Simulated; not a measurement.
Crystal: AgAu3.

```
Au Ag
1.0
    -2.05248    2.05248    4.15439
     2.05248   -2.05248    4.15439
     2.05248    2.05248   -4.15439
Au Ag
3 1
Direct
  0.50000 0.50000 0.00000
  0.25000 0.75000 0.50000
  0.75000 0.25000 0.50000
  0.00000 0.00000 0.00000
```

The cell comes from a database or a generator and needn't be the stable form of this composition.

Base run:

```yaml
Program: an electronic-structure code
Functional: PBEsol
Potentials_or_basis: all-electron LAPW, scalar-relativistic
Cutoff: 227 eV
Density_cutoff: 908 eV
Basis_error_allowed: 0.002 eV/atom
k_mesh: 9 × 9 × 9
Occupations: fermi-dirac, width 0.05 eV
Spin: no spin polarisation
```

Its results: pressure -5.2 GPa.

The run is repeated on the same cell with these changes: functional from PBEsol to r2SCAN. What comes out?

Pressure -0.5 GPa.

Not every run made on this cell is shown here.

Wall times with 4 atoms in the input: r2SCAN band structure, 82 s; PBEsol band structure, 95 s. They ran on 2 threads of Arm Neoverse V2. This isn't a like-for-like benchmark. The hosts were shared, and the program was a development build.
